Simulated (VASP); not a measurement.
A run of VASP 6.6.1 is set up as follows.

Contents of INCAR:

```
SYSTEM = LiAu
  PREC = Accurate
  ENCUT = 520
  EDIFF = 1E-6
  ISMEAR = 0
  SIGMA = 0.15
  LREAL = .FALSE.
  LASPH = .TRUE.
  NELM = 100
  ALGO = Normal
  ISIF = 2
  LWAVE = .FALSE.
  LCHARG = .FALSE.
  GGA = PS
  NBANDS = 14
```

The input KPOINTS:

```
Automatic mesh
0
G
  14 14 14
  0 0 0
```

POSCAR

```
LiAu
1.0
    3.0056347894      0.0000000000      0.0000000000
    0.0000000000      3.0056347894      0.0000000000
    0.0000000000      0.0000000000      3.0056347894
Li Au
1 1
Direct
    0.0000000000      0.0000000000      0.0000000000
    0.5000000000      0.5000000000      0.5000000000
```

Potentials or basis: VASP PAW PBE potentials, release 64 (Li_sv, Au).

Command:

```console
$ cat potpaw_PBE.64/Li_sv/POTCAR potpaw_PBE.64/Au/POTCAR > POTCAR
$ mpirun -np 1 vasp_std > vasp.out
```

Q: Predict the band gap on the k mesh.

A: None (metal or under the smearing width).

 The run has no spin-orbit coupling, so splittings on Au are missing.

Time and hardware: the PBEsol single point behind this (2 atoms in its input) took 9.8 s on one MPI rank of Intel Xeon 6975P-C (Granite Rapids). The host was shared with other jobs.
